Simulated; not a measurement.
The system is InP.

```
In P
1.0
     4.16811    0.00000    0.00000
    -2.08406    3.60969    0.00000
     0.00000    0.00000    6.83999
In P
2 2
Direct
  0.33333 0.66667 0.00020
  0.66667 0.33333 0.50020
  0.33333 0.66667 0.37480
  0.66667 0.33333 0.87480
```

Measurements of this composition are mostly on another form, of space group No. 216.

Base run:

| Property | Result |
| --- | --- |
| Program | unnamed code |
| Functional | LDA |
| Potentials or basis | built-in PAW |
| Cutoff | 420 eV (not typed: the program's choice for these potentials) |
| k mesh | 7 × 7 × 4 |
| Occupations | fermi-dirac, width 0.05 eV |
| Spin | no spin polarisation |

Its results: band gap on the k mesh 0.42 eV, direct.

Question: The run is repeated on the same cell with these changes: functional from LDA to PBE; occupations from fermi-dirac, width 0.05 eV to fixed. What comes out?

Answer: Band gap on the k mesh 0.66 eV, direct.

Caveats: spin-orbit coupling is left out, which moves the levels of the heavy elements; odd divisions of the mesh miss points on the zone boundary, where band edges often lie, so the gap on the mesh can be too wide (some runs).

Time and hardware: of two timed runs behind this (inputs of 4 atoms), the shorter took 20 s of wall time and the longer 2.2 min, on 2 threads of Arm Neoverse V1. Of these: LDA band structure, 20 s. The hosts were shared, and the program was a development build.
